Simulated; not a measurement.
## Mo₂N: energy along a strain

Mo₂N, R-3m, a = 2.881 Å, c = 14.973 Å. The structure is a Materials Project entry; whether it is the stable form wasn't checked. The program: r2SCAN, PAW, 500 eV, Γ-centred 18×18×18 mesh on 3 atoms, Gaussian smearing 0.15 eV; no spin polarisation. Cell vectors (Å): 1.440 0.832 4.991; -1.440 0.832 4.991; 0.000 -1.663 4.991. The cell is strained by x per cent times the pattern (1 0 0 0 0 0) in the order xx yy zz yz xz xy (engineering shears), with fractional coordinates held. y is the free energy over the start, V0 = 11.955 Å³/atom.

```
x (%) y (meV/atom)
-6.00         77.64
-3.00         18.11
 0.00          0.00
 1.50             ?
 4.50         33.83
 6.00         58.19
```

Fit y = c2 x² + c3 x³ to the other rows, get the stiffness along the pattern, and predict the missing energy.

Least squares on the rows shown. y = 1.8846 x² − 0.045211 x³. The clamped-ion stiffness p·C·p = 2 × 18.85 eV × 160.2 / 11.955 Å³ = 505 GPa, which is C11 in these axes. At x = 1.50 the fit asked for gives 4.09 meV/atom. The run gave 4.02 meV/atom, so the fit is 0.07 meV/atom too high, within the rms miss on the fitted rows (0.13 meV/atom).

Cost: 6 of the runs behind this (r2SCAN single point; inputs of 3 atoms) took 49 s to 2 min of wall time each (median 94 s), on one thread of Intel Xeon Platinum 8488C (Sapphire Rapids). The hosts were shared with other jobs. The program was a development build.
